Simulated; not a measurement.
# HgS (Fm-3m): settings compared, part 2 of 2

The steps go on from the part before.

## (3) Relaxation of cell and atoms, PBEsol+D3(BJ)

input.yaml reads:

```yaml
crystal:
  lattice:
    - [0.0, 2.790765, 2.790765]
    - [2.790765, 0.0, 2.790765]
    - [2.790765, 2.790765, 0.0]
  atoms:
    - { symbol: Hg, position: [0.0, 0.0, 0.0] }
    - { symbol: S, position: [0.5, 0.5, 0.5] }
kpoints:
  mp_grid: { grid: [8, 8, 8] }
scf:
  occupations: { method: fermi_dirac, width: 0.05 }
hamiltonian:
  xc: pbesol
  dispersion: d3bj
  pseudopotentials: { kind: all_electron, lapw: { basis_error: 0.001 } }
output:
  forces: true
  stress: true
relax:
  f_tol: 0.02
  max_steps: 60
  cell: {}
```

Potentials or basis: all-electron LAPW, scalar-relativistic.

On the command line:

```
$ dft run input.yaml --threads 1 --pin off --max-ram 3072MiB --backend cpu --events-out ev --progress --plain --runs-dir out
```

The program printed:

```text
Warning: RAYON_NUM_THREADS=1 ignored (pool sized by the plan → 1); use --threads N
The last accepted step is kept in <dir> (removed where the run ends without a failure and the disk answers)
LAPW: plane waves up to 7.523 Å⁻¹, error target 1.0e-3 eV per atom; small_component_spin mean_spin; S in spheres of 1.174 Å, 14 of its electrons in bands, Dirac shells []; Hg in spheres of 1.533 Å, 34 of its electrons in bands, Dirac shells [] (how accurate: hamiltonian.pseudopotentials.lapw.basis_error, Limitations)
Engine: dft, aarch64-unknown-linux-gnu
Pseudopotentials: kind: all_electron
Pseudopotential: Hg, LAPW, valence charge 34, lapw/all_electron/scalar/gaussian/Hg, Koelling and Harmon's equation, gaussian nucleus
Pseudopotential: S, LAPW, valence charge 14, lapw/all_electron/scalar/gaussian/S, Koelling and Harmon's equation, gaussian nucleus
Functional definition: PBEsol
  exchange = pbesol_x
  correlation = pbesol_c
Crystal: 2 atoms, lattice volume = 43.471 Å³
Basis set: ecut = 215.61615986715756 eV, 331 PW (Γ), exchange–correlation at level 2
Bands: 29, of which v1, the nominal top of the filled ones, is band 24 counted from 1 (23 counted from 0)
Symmetry: 48 space group operations
Space group: Fm-3m (ITA 225), of the structure as read, at distance tolerance 3.5e-5 Å
k-points: 29 of 512
Non-local potential: Hg, projectors of the file, none
Non-local potential: S, projectors of the file, none
Initial density: superposition of atomic densities (chi_scale 0.1, normalization cell, long waves kept (reshape's long-wave potential 0.00 eV rms))
Initial wavefunctions: plane waves of lowest kinetic energy (no species holds an atomic orbital)
Functional: x = pbesol(κ = 0.804, μ = 0.12345679012345678), c = pbesol(β = 0.046)
iter 1 solved again at ethr=1.97e-3 eV; its pass at ethr=1.00e-1 eV (dr2=9.46e-1 eV) is discarded
SCF iter   1: F=—  HF=-544531.128804 eV  |F-HF|=—  |Δ(HF+E_count)|=         —  Δρ=3.26e-2  dr2=9.47e-1  ethr=1.97e-3  ⟨swp⟩=2.0  Hψ=5273  notcnv=0
preconditioner: auto → LDOS  [metal: Δε(μ)=0.071 eV  Ē_g=11.699 eV  σ=0.050 eV  W_gap=0.33  n_scr=14 (ndim 8)  ℏωp=23.9 eV  f_vac=0.079  D(μ)=1.33/eV (n_scr^D=14)  β→1.0]
SCF iter   2: F=—  HF=-544530.753977 eV  |F-HF|=—  |Δ(HF+E_count)|=   3.75e-1  Δρ=1.23e-2  dr2=1.30e-1  ethr=1.97e-3  ⟨swp⟩=2.3  Hψ=2590  notcnv=0
iter 3 solved again at ethr=9.51e-7 eV; its pass at ethr=2.71e-4 eV (dr2=4.56e-4 eV) is discarded
SCF iter   3: F=—  HF=-544530.702685 eV  |F-HF|=—  |Δ(HF+E_count)|=   5.13e-2  Δρ=9.07e-4  dr2=4.56e-4  ethr=9.51e-7  ⟨swp⟩=2.0  Hψ=4299  notcnv=0
SCF iter   4: F=—  HF=-544530.701841 eV  |F-HF|=—  |Δ(HF+E_count)|=   8.44e-4  Δρ=5.90e-4  dr2=2.80e-4  ethr=9.50e-7  ⟨swp⟩=3.0  Hψ=2566  notcnv=0
SCF iter   5: F=—  HF=-544530.700769 eV  |F-HF|=—  |Δ(HF+E_count)|=   1.07e-3  Δρ=1.47e-4  dr2=8.08e-6  ethr=5.83e-7  ⟨swp⟩=2.0  Hψ=2441  notcnv=0
SCF iter   6: F=—  HF=-544530.700767 eV  |F-HF|=—  |Δ(HF+E_count)|=   2.19e-6  Δρ=4.46e-5  dr2=3.02e-7  ethr=1.68e-8  ⟨swp⟩=2.0  Hψ=2441  notcnv=0
SCF iter   7: F=-544530.700767 eV  HF=-544530.700767 eV  |F-HF|=4.77e-9  |Δ(HF+E_count)|=   3.75e-7  Δρ=3.62e-6  dr2=2.04e-9  ethr=6.29e-10  ⟨swp⟩=3.0  Hψ=2512  notcnv=0
SCF 1 converged in 7 iterations: F = -544530.700767 eV  dr2 = 2.04e-9
relax step   1: F+E_penalty+E_count = -544530.70076716 eV  Δ(F+E_penalty+E_count) = +0.000e0 eV  max|allowed force component| = 1.323e-30 eV/Å  Δτ_max = 0.0000 Å  P = -7.361 GPa  Ω = 43.471 Å³  (7 SCF iters, accepted)
Crystal: 2 atoms, lattice volume = 37.418 Å³
Basis set: ecut = 238.28240094035772 eV, 331 PW (Γ), exchange–correlation at level 2
Initial density: handed on by an earlier stage of this run
Initial wavefunctions: those handed on with the density
iter 1 solved again at ethr=4.86e-6 eV; its pass at ethr=1.00e-1 eV (dr2=2.33e-3 eV) is discarded
[... 14 lines left out ...]
preconditioner: auto → LDOS  [metal: Δε(μ)=0.100 eV  Ē_g=12.669 eV  σ=0.050 eV  W_gap=0.46  n_scr=14 (ndim 8)  ℏωp=25.1 eV  f_vac=0.056  D(μ)=1.01/eV (n_scr^D=8)  β→1.0]
iter 2 solved again at ethr=1.05e-8 eV; its pass at ethr=8.88e-7 eV (dr2=5.04e-6 eV) is discarded
SCF iter   2: F=—  HF=-544530.810562 eV  |F-HF|=—  |Δ(HF+E_count)|=   1.56e-4  Δρ=1.56e-4  dr2=5.04e-6  ethr=1.05e-8  ⟨swp⟩=2.0  Hψ=4157  notcnv=0
SCF iter   3: F=—  HF=-544530.810565 eV  |F-HF|=—  |Δ(HF+E_count)|=   2.86e-6  Δρ=7.21e-5  dr2=3.27e-6  ethr=1.05e-8  ⟨swp⟩=3.0  Hψ=2688  notcnv=0
SCF iter   4: F=—  HF=-544530.810558 eV  |F-HF|=—  |Δ(HF+E_count)|=   6.85e-6  Δρ=2.97e-5  dr2=6.18e-7  ethr=6.81e-9  ⟨swp⟩=2.0  Hψ=2441  notcnv=0
[... 9 lines left out ...]
SCF iter   2: F=—  HF=-544530.811679 eV  |F-HF|=—  |Δ(HF+E_count)|=   3.87e-6  Δρ=2.40e-5  dr2=1.34e-7  ethr=2.80e-10  ⟨swp⟩=2.0  Hψ=4157  notcnv=0
SCF iter   3: F=—  HF=-544530.811679 eV  |F-HF|=—  |Δ(HF+E_count)|=   1.30e-7  Δρ=8.90e-6  dr2=4.83e-8  ethr=2.80e-10  ⟨swp⟩=3.0  Hψ=2649  notcnv=0
SCF iter   4: F=-544530.811679 eV  HF=-544530.811679 eV  |F-HF|=1.91e-8  |Δ(HF+E_count)|=   9.51e-8  Δρ=2.92e-6  dr2=5.71e-9  ethr=1.01e-10  ⟨swp⟩=2.0  Hψ=2441  notcnv=0
SCF 4 converged in 4 iterations: F = -544530.811679 eV  dr2 = 5.71e-9
relax step   4: F+E_penalty+E_count = -544530.81167907 eV  Δ(F+E_penalty+E_count) = -1.122e-3 eV  max|allowed force component| = 6.409e-31 eV/Å  Δτ_max = 0.0000 Å  P = -0.081 GPa  Ω = 39.168 Å³  (4 SCF iters, accepted)
Crystal: 2 atoms, lattice volume = 39.134 Å³
Basis set: ecut = 231.26692752248982 eV, 331 PW (Γ), exchange–correlation at level 2
iter 1 solved again at ethr=3.53e-10 eV; its pass at ethr=1.00e-1 eV (dr2=1.69e-7 eV) is discarded
SCF iter   1: F=—  HF=-544530.811688 eV  |F-HF|=—  |Δ(HF+E_count)|=         —  Δρ=1.54e-5  dr2=1.41e-7  ethr=3.53e-10  ⟨swp⟩=5.0  Hψ=4411  notcnv=0
preconditioner: auto → LDOS  [metal: Δε(μ)=0.103 eV  Ē_g=12.731 eV  σ=0.050 eV  W_gap=0.47  n_scr=14 (ndim 8)  ℏωp=25.2 eV  f_vac=0.056  D(μ)=0.99/eV (n_scr^D=8)  β→1.0]
iter 2 solved again at ethr=4.66e-12 eV; its pass at ethr=2.93e-10 eV (dr2=2.24e-9 eV) is discarded
SCF iter   2: F=-544530.811688 eV  HF=-544530.811688 eV  |F-HF|=1.20e-8  |Δ(HF+E_count)|=   4.77e-8  Δρ=3.07e-6  dr2=2.24e-9  ethr=4.66e-12  ⟨swp⟩=2.0  Hψ=4167  notcnv=0
SCF 5 converged in 2 iterations: F = -544530.811688 eV  dr2 = 2.24e-9
relax step   5: F+E_penalty+E_count = -544530.81168789 eV  Δ(F+E_penalty+E_count) = -8.821e-6 eV  max|allowed force component| = 6.311e-30 eV/Å  Δτ_max = 0.0000 Å  P = -0.002 GPa  Ω = 39.134 Å³  (2 SCF iters, accepted)
iter 1 solved again at ethr=3.57e-12 eV; its pass at ethr=1.00e-1 eV (dr2=1.71e-9 eV) is discarded
SCF iter   1: F=—  HF=-544530.811688 eV  |F-HF|=—  |Δ(HF+E_count)|=         —  Δρ=2.96e-6  dr2=2.16e-9  ethr=5.08e-12 (applied; sched 3.57e-12)  ⟨swp⟩=6.4  Hψ=5252  notcnv=0  reapply=8
SCF iter   2: F=-544530.811688 eV  HF=-544530.811688 eV  |F-HF|=5.94e-9  |Δ(HF+E_count)|=   3.81e-8  Δρ=1.44e-6  dr2=1.43e-9  ethr=4.02e-12 (applied; sched 3.57e-12)  ⟨swp⟩=3.0  Hψ=2707  notcnv=0
SCF 6 converged in 2 iterations: F = -544530.811688 eV  dr2 = 1.43e-9
relax step   6: F+E_penalty+E_count = -544530.81168829 eV  Δ(F+E_penalty+E_count) = -3.944e-7 eV  max|allowed force component| = 7.889e-30 eV/Å  Δτ_max = 0.0000 Å  P = -0.002 GPa  Ω = 39.134 Å³  stress off target by 2.20e-3 GPa  SCF on the basis re-selected at this cell (its energy is not comparable with the rows above)  (2 SCF iters)
basis re-selected at this cell: Δ(F+E_penalty+E_count) = -3.944e-7 eV, ΔP = -0.000 GPa vs the last step (what re-selecting the basis moved, after the strain that the cell walked since its last selection, with what the two solves' SCF thresholds leave and, on support functions, any second-order correction that the steps lacked; it is no measure of the basis error at this ecutwfc). This SCF's stress stands 2.20e-3 GPa from its target on what of the cell is left free (relax.cell.stress_tol is 5.00e-2 GPa) and its largest allowed force component is 7.89e-30 eV/Å (relax.f_tol is 2.00e-2 eV/Å): within both
SCF converged after 2 iterations
Free energy (F): -544530.811688 eV
Harris-Foulkes:  -544530.811688 eV  (|F-HF|=5.94e-9)
Internal energy: -544530.803923 eV  (E = F + TS)
E sigma→0 (E₀):  -544530.807805 eV
Entropy (-TS):   -0.007766 eV (-3.883 meV/atom)
Fermi energy:    14.494252 eV
--- Per-component energies (eV) ---
  E_band       = -2627.677749
  E_kinetic    = 621396.704593
  E_xc         = -10669.825853
  E_electrostatic = -1155256.952926  (all electrons and nuclei)
  E_disp       = -0.729736  (pairwise vdW)
  E_smearing   = -0.007766  (= −TS)
  E_closure    = 0.000000  (closes the sum)
  E_atoms      = -544525.023000  (free atoms, spherical and without spin; not in F)
  Σ components = -544530.811688   (vs F -544530.811688, Δ=0.00e0)
  Basis errors (estimates in eV, not in F): energy 3.7e-4 per atom: plane waves 3.5e-4 (2.0e-4 summed), levels above the bands 1.4e-77, relativity 1.7e-8, radial functions 1.2e-5, core shells 1.2e-6; eigenvalues (radial functions only) 2.1e-6; not estimated: angular momenta, meshes, grids; target (lapw.basis_error) 1.0e-3; muffin-tin radii S 1.133 Å, Hg 1.481 Å
--- Forces (eV/Å), atoms counted from 1 ---
  atom   1  Hg    -0.00000000     0.00000000    -0.00000000
  atom   2  S      0.00000000    -0.00000000     0.00000000
  max |Σ_I F_I| component: 5.26e-30 eV/Å
--- Stress (GPa, compression-positive) ---
       -0.002198      -0.000000       0.000000
       -0.000000      -0.002198      -0.000000
        0.000000      -0.000000      -0.002198
  P = ⅓ Tr σ = -0.0022 GPa (-0.022 kbar)
--- Relaxed structure (5 steps of the walk, 5 accepted, 1 SCFs on fresh bases) ---
  F+E_penalty+E_count = -544530.81168829 eV   max|allowed force component| = 7.889e-30 eV/Å   (the final SCF, on the basis selected at the relaxed cell)
  cell:  # Å, volume = 39.1337 Å³
    - [-5.668601390208567e-34, 2.694679732147128, 2.694679732147128]
    - [2.694679732147128, -5.254602405311352e-34, 2.694679732147128]
    - [2.694679732147128, 2.694679732147128, 2.9616849941205624e-34]
  atoms:
    - { symbol: Hg, position: [-3.162996136103962e-35, 2.875451032821762e-35, 2.875451032821668e-35] }
    - { symbol: S, position: [0.49999999999999994, 0.49999999999999994, 0.49999999999999994] }
```

Run time: 24 s. Hardware: 1 thread of Arm Neoverse V1, shared host; peak memory 0.3 GiB.

Results:

- Free energy: -544530.8117 eV
- Relaxed volume: 19.57 Å³/atom
- Relaxed cell: a = 3.811 Å, b = 3.811 Å, c = 3.811 Å, α = 60.00°, β = 60.00°, γ = 60.00°
- Space group after relaxing (to 0.05 Å): Fm-3m (No. 225)
- Energy gained by relaxing: 55.5 meV/atom
- Ionic steps: 6
- Pressure after relaxing: 0.0 GPa

The path:
| step | energy change (eV) | largest force (eV/Å) | volume (Å³) |
| --- | --- | --- | --- |
| 1 | 0.0000 | 0.0000 | 43.47 |
| 2 | -0.0875 | 0.0000 | 37.42 |
| 3 | -0.1098 | 0.0000 | 39.53 |
| 4 | -0.1109 | 0.0000 | 39.17 |
| 5 | -0.1109 | 0.0000 | 39.13 |
| 6 | -0.1109 | 0.0000 | 39.13 |

Final structure:
```
CELL_PARAMETERS angstrom
0.00000 2.69468 2.69468
2.69468 0.00000 2.69468
2.69468 2.69468 0.00000
ATOMIC_POSITIONS crystal
Hg 0.00000 0.00000 0.00000
S 0.50000 0.50000 0.50000
```
